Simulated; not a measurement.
## Run times of several calculations on SiO2 with Cl replacing O

SiO2 with Cl replacing O, cell charge +1. Cell: 36 atoms, space group P321, a = 8.780 Å, b = 8.780 Å, c = 8.558 Å, α = 90.00°, β = 90.00°, γ = 120.00°.

All runs are DFT with the program on 1 thread of Arm Neoverse V1 (aarch64; 8 cores open to the job, memory cap 3.0 GiB, no GPU), a shared host.

Q: Rank the runs by wall time, shortest first.
A. single point, PBE, 420 eV, 3×3×2 k-points, smearing 0.01 eV
B. relaxation of the ions, PBE, 420 eV, 3×3×2 k-points, smearing 0.01 eV
C. single point at relaxed positions, r2SCAN, 500 eV, 3×3×2 k-points, smearing 0.01 eV

A: A (84 s, 0.94 GiB), C (2.8 min, 2.1 GiB), B (7.4 min, 1 GiB).
